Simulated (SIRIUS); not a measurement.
YN under changes of volume

One of the cells (18.939 Å³/atom); the others are scaled copies at fixed shape and fractional positions:

```
Y N
1.0
     0.00000    2.66553    2.66553
     2.66553    0.00000    2.66553
     2.66553    2.66553    0.00000
Y N
1 1
Direct
  0.00000 0.00000 0.00000
  0.25000 0.25000 0.25000
```

The cell comes from a database or a generator and needn't be the stable form of this composition.

| Item | Value |
| --- | --- |
| Program | SIRIUS 7.10.0 |
| Functional | PBEsol |
| Potentials or basis | PseudoDojo 0.4.1 PBEsol standard (scalar relativistic) |
| Cutoff | 1152 eV |
| Density cutoff | 4606 eV |
| k mesh | 9 × 9 × 9 |
| Occupations | fermi-dirac, width 0.05 eV |
| Spin | no spin polarisation |

```tsv
volume (Å³/atom)	energy over the lowest point (meV/atom)	pressure (GPa)	gap on the mesh (eV)
17.453	3.32	2.8	2.17
17.825	0.00	0.1	2.11
18.196	2.48	-2.2	2.06
18.939	?	?	?
19.310	39.40	-8.1	1.91
19.681	60.01	-9.7	1.86
```

Q: What does the run at 18.939 Å³/atom give?

A: Energy over the lowest point 22.65 meV/atom; pressure -6.3 GPa; gap on the mesh 1.96 eV.

Worked out: A Birch-Murnaghan fit of order 3 (a polynomial in V^(-2/3)) to the other rows has its minimum at 17.85 Å³/atom with B0 = V·E''(V) = 119 GPa and B' = 3.8. It gives 22.67 meV/atom at 18.939 Å³/atom, against the run's 22.65, and -dE/dV = -6.3 GPa, against -6.3. A straight line through the other rows of the gap, of slope -2.55 eV per unit of ln V, gives 1.96 eV, against the run's 1.96.

Energies are extrapolated to zero smearing.

Caveats: an odd mesh through Γ misses points on the zone boundary, where band edges often lie. Spin-orbit coupling on Y is left out.

Time and hardware: 6 timed runs behind this (PBEsol single point; inputs of 2 atoms) needed 45 to 51 s of wall time each (median 48 s), on one thread of Arm Neoverse V1. The hosts were shared with other jobs, which can slow a run.
